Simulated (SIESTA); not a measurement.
CaCl2 under changes of volume

One of the cells (28.612 Å³/atom); the others are scaled copies at fixed shape and fractional positions:

```
Ca Cl
1.0
     6.40524    0.00000    0.00000
     0.00000    6.40524    0.00000
     0.00000    0.00000    4.18433
Ca Cl
2 4
Direct
  0.00000 0.00000 0.00000
  0.50000 0.50000 0.50000
  0.19680 0.80320 0.50000
  0.30320 0.30320 0.00000
  0.80320 0.19680 0.50000
  0.69680 0.69680 0.00000
```

The cell comes from a database or a generator and needn't be the stable form of this composition.

* Program: SIESTA 5.4.2
* Functional: PBEsol
* Potentials or basis: PseudoDojo 0.4 standard (PBEsol files)
* Basis: DZP (energy shift 0.003 Ry; two zetas on semicore shells; d shell added on Ca)
* Grid cutoff: 800 Ry
* Energy shift: 0.003 Ry
* k mesh: 3 × 3 × 5
* Occupations: fermi-dirac, width 0.05 eV
* Spin: no spin polarisation

```tsv
volume (Å³/atom)	energy over the lowest point (meV/atom)	pressure (GPa)	gap on the mesh (eV)	largest force (eV/Å)
26.895	?	?	?	?
27.467	0.00	0.4	5.14	0.029
28.040	0.15	-0.4	5.14	0.054
28.612	2.88	-1.1	5.13	0.079
29.184	7.95	-1.7	5.13	0.101
29.756	15.10	-2.3	5.12	0.121
30.328	24.09	-2.8	5.11	0.139
```

Problem. What does the run at 26.895 Å³/atom give?

Solution. Energy over the lowest point 2.76 meV/atom; pressure 1.2 GPa; gap on the mesh 5.14 eV; largest force 0.000 eV/Å.

Worked out: A Birch-Murnaghan fit of order 3 (a polynomial in V^(-2/3)) to the other rows has its minimum at 27.72 Å³/atom with B0 = V·E''(V) = 38 GPa and B' = 4.5 at fixed shape and positions, which overstates the stiffness. It gives 2.77 meV/atom at 26.895 Å³/atom, against the run's 2.76, and -dE/dV = 1.2 GPa, against 1.2. A straight line through the other rows of the gap, of slope -0.302 eV per unit of ln V (its deformation potential), extrapolates to 5.15 eV, against the run's 5.14.

Energies are extrapolated to zero smearing.

Caveats: an odd mesh through Γ misses points on the zone boundary, where band edges often lie; the basis of atomic orbitals isn't converged, which shifts pressures, moduli and gaps.

Time and hardware: 7 timed runs behind this (PBEsol single point; inputs of 6 atoms) needed 52 to 63 s of wall time each (median 61 s), on one thread of Intel Xeon 6975P-C (Granite Rapids). Launch command of the longest: `siesta < CaCl2.fdf > CaCl2.out 2>&1`. The hosts were shared, so the times are rough.
